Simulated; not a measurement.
ZnSnAs2: the effect of functional

The system is ZnSnAs2.

```
Sn As Zn
1.0
    -2.92550    2.92550    5.85100
     2.92550   -2.92550    5.85100
     2.92550    2.92550   -5.85100
Sn As Zn
2 4 2
Direct
  0.25000 0.75000 0.50000
  0.50000 0.50000 0.00000
  0.11200 0.62500 0.98700
  0.87500 0.88800 0.51300
  0.63800 0.12500 0.01300
  0.37500 0.36200 0.48700
  0.75000 0.25000 0.50000
  0.00000 0.00000 0.00000
```

Alike in all runs:

| Item | Value |
| --- | --- |
| Program | unnamed code |
| Task | band structure |
| Potentials or basis | all-electron LAPW, scalar-relativistic |
| Basis error allowed | 0.002 eV/atom |
| k mesh | 7 × 7 × 7 |
| Occupations | fermi-dirac, width 0.05 eV |
| Spin | no spin polarisation |

```tsv
functional	cutoff	pressure (GPa)	largest force (eV/Å)
PBE	280 eV (chosen from the basis error)	3.4	0.69
LDA	281 eV (chosen from the basis error)	-1.3	0.68
PBEsol	280 eV (chosen from the basis error)	0.5	0.68
r2SCAN	280 eV (chosen from the basis error)	?	?
```

Question: What does the run with functional r2SCAN give?

Answer: Pressure 1.2 GPa; largest force 0.60 eV/Å.

Wall time of the runs with 8 atoms in the input: LDA band structure, 2.8 min; PBEsol band structure, 2.9 min; r2SCAN band structure, 2.9 min; PBE band structure, 3.1 min. They ran on 4 threads of Arm Neoverse V2. This isn't a like-for-like benchmark. The hosts were shared, and the program was a development build.
